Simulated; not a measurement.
# Two-dimensional strain map in Li₂S

These are results of an electronic-structure code, DFT PBE, scalar-relativistic, plane waves, PAW, not measurements. Cutoff 420 eV, Γ-centred 8×8×8 k-points, Gaussian smearing of 0.05 eV. No spin polarisation. Energies are free energies at this smearing, counted from the undisturbed cell; pressure is positive in compression.

The starting cell (as given, not relaxed at this level; it stands at 0.0 GPa):

```
Li S
1.0
     0.00000    2.85400    2.85400
     2.85400    0.00000    2.85400
     2.85400    2.85400    0.00000
Li S
2 1
Direct
  0.25000 0.25000 0.25000
  0.75000 0.75000 0.75000
  0.00000 0.00000 0.00000
```

The cell is strained by p along both x and y and by q along z, fractional coordinates fixed. Points are written (p, q).

Energy above the undisturbed cell in meV/atom (a dash: not computed):

```
 p \ q  -0.080  -0.040  0.000  0.040  0.080
-0.080   142.3    98.8   74.0   66.0      ?
-0.040    61.9    31.2   16.8   17.2      ?
 0.000    27.7     6.6    0.0    6.5   24.6
 0.040    30.3       ?   15.1   25.8   46.9
 0.080    62.3    52.9   55.6   68.9      ?
```

(1) Fill in the withheld energies.

Results:

(1) (-0.080, 0.080): 73.2; (-0.040, 0.080): 30.8; (0.040, -0.040): 16.1; (0.080, 0.080): 91.7.

Run times: 25 of the runs behind this (PBE single point; inputs of 3 atoms) took 1.3 to 3.2 s of wall time each (median 2.3 s), on one thread of Arm Neoverse V1. Launch command: `dft run input.yaml --threads 1 --pin off --max-ram 2560MiB --backend cpu --events-out ev --progress --plain --runs-dir out`. The hosts were shared, and the program was a development build.
